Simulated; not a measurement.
SnO₂: ¹¹⁹Sn Mössbauer parameters

Cell: a Materials Project structure (computed, not necessarily an observed phase), its atoms then relaxed with r2SCAN in this cell.

```cif
data_SnO2
_symmetry_space_group_name_H-M 'Pnnm'
_symmetry_Int_Tables_number 58
_cell_length_a 4.7880
_cell_length_b 4.8666
_cell_length_c 3.2409
_cell_angle_alpha 90.000
_cell_angle_beta 90.000
_cell_angle_gamma 90.000
loop_
_atom_site_label
_atom_site_type_symbol
_atom_site_symmetry_multiplicity
_atom_site_Wyckoff_symbol
_atom_site_fract_x
_atom_site_fract_y
_atom_site_fract_z
Sn Sn 2 a 0.5000 0.5000 0.5000
O O 4 g 0.3050 0.3087 0.0000
```

One atom of each set is listed.

Method: Kohn–Sham DFT, r2SCAN, plane waves and PAW, scalar-relativistic, 500 eV cutoff, Γ-centred 7×7×10 k-points, Fermi–Dirac smearing 0.01 eV.

Isomer shifts (against SnO₂) follow from the electron density at the nucleus, δ = α(ρ − ρ₀), with α = 0.093 mm s⁻¹ a₀³ and ρ₀ = 183072.84 a₀⁻³ from a line fitted to 8 measured compounds at this level of theory (rms miss 0.14 mm/s). ΔE_Q = ½eQV_zz(1 + η²/3)^½ with Q = -0.132 b for the 23.9 keV state.

Question: Where do the absorption lines lie?

Answer: Sn (2 atoms a cell): δ = 0.06, |ΔE_Q| = 0.48 mm/s, a doublet at -0.18 and 0.30 mm/s.

At this cell the r2SCAN pressure is -8 GPa, so with r2SCAN the cell would shrink if it were relaxed. The entry's cell may itself be off. Without spin–orbit coupling (the program notes it for Sn) the gradients can shift by some per cent, and by up to a factor of two, as the program warns. With these PAW files V_zz is typically within 2 to 3 % of all-electron values, but misses above 10 % occur on Sn.

Timing: the run behind this (6 atoms in its input) took 3.5 min on one thread of Arm Neoverse N1, with a peak memory of 0.74 GiB. The command was `dft run input.yaml --threads 1 --pin off --max-ram 3072MiB --backend cpu --events-out ev --progress --plain --runs-dir out`. The host was shared, and the program was a development build.
